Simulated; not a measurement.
This script makes an equation of state with a fit of IrOsRu, space group P3m1 with the program through its Python package.

The script, `irosru.py`:
```python
import warnings

import dft
from ase.eos import EquationOfState
from ase.units import GPa
import numpy as np

VECTORS = np.array([
    [2.72726, 0.0, 0.0],
    [-1.36363, 2.36187, 0.0],
    [0.0, 0.0, 6.67351],
])
SITES = [
    ('Ru', (1 / 3, 2 / 3, 0.66111)),
    ('Os', (2 / 3, 1 / 3, 0.33812)),
    ('Ir', (0.0, 0.0, 0.00077)),
]


def crystal_on(cell):
    crystal = dft.Crystal(lattice=dft.Lattice.of(cell))
    for symbol, position in SITES:
        crystal = crystal.atom(symbol, position)
    return crystal


def main() -> None:
    warnings.simplefilter('ignore', dft.DeckWarning)

    volumes, energies, pressures = [], [], []
    for scale in np.linspace(0.88, 1.12, 7):
        cell = VECTORS * scale ** (1 / 3)
        job = (
            crystal_on(cell).calculation()
            .functional('r2scan')
            .occupations('Fermi-Dirac', width=0.1)
            .basis(600)
            .kpoints(12, 12, 5)
            .stress()
        )
        data = job.run().report
        volumes.append(abs(np.linalg.det(cell)) / len(SITES))
        energies.append(data['free_energy_ev'] / len(SITES))
        pressures.append(np.trace(data['stress_gpa']) / 3)
        print(f'V = {volumes[-1]:8.4f} A^3/atom  F = {energies[-1]:.5f} eV/atom  P = {pressures[-1]:8.3f} GPa')

    eos = EquationOfState(volumes, energies, eos='birchmurnaghan')
    v0, e0, bulk = eos.fit()
    print(f'V0 = {v0:.4f} A^3/atom, E0 = {e0:.5f} eV/atom, B = {bulk / GPa:.1f} GPa')


if __name__ == '__main__':
    main()
```

From its runs, with one value withheld:

| V (Å³/atom) | F less the lowest row shown (meV/atom) |
| --- | --- |
| 12.610 | 180.96 |
| 13.183 | ? |
| 13.756 | 0.00 |
| 14.329 | 8.20 |
| 14.902 | 63.75 |
| 15.475 | 156.32 |
| 16.048 | 277.63 |

What is the missing energy at 13.183 Å³ an atom?

A third-order Birch-Murnaghan fit, E = E0 + (9 V0 B0 / 16) [(t - 1)³ B' + (t - 1)² (6 - 4t)] with t = (V0/V)^(2/3), through the 6 rows shown gives V0 = 13.949 Å³, B0 = 375.8 GPa, B' = 4.93 and E0 = -3.26 meV. At V = 13.183 Å³, t = 1.03839, and the fit interpolates to 51.96 meV. The run gave 52.13 meV, a miss of 0.17 meV.

Caveats:
- Shape and fractional positions are held along the curve, so the bulk modulus is an upper value where they are free to relax, by a factor of two or more in layered or hydrogen-bonded cells.
- Pressure is positive in compression.
- Spin-orbit coupling, which matters for elements this heavy, is left out.
- At these settings the cell as given stands under about -9 GPa, so it isn't at this functional's equilibrium volume.
- This cell is a computed structure, which may not be the phase found in nature.
- Timing: 3.2 min on 1 thread of Arm Neoverse V1, on a shared host, peak memory 0.64 GiB.
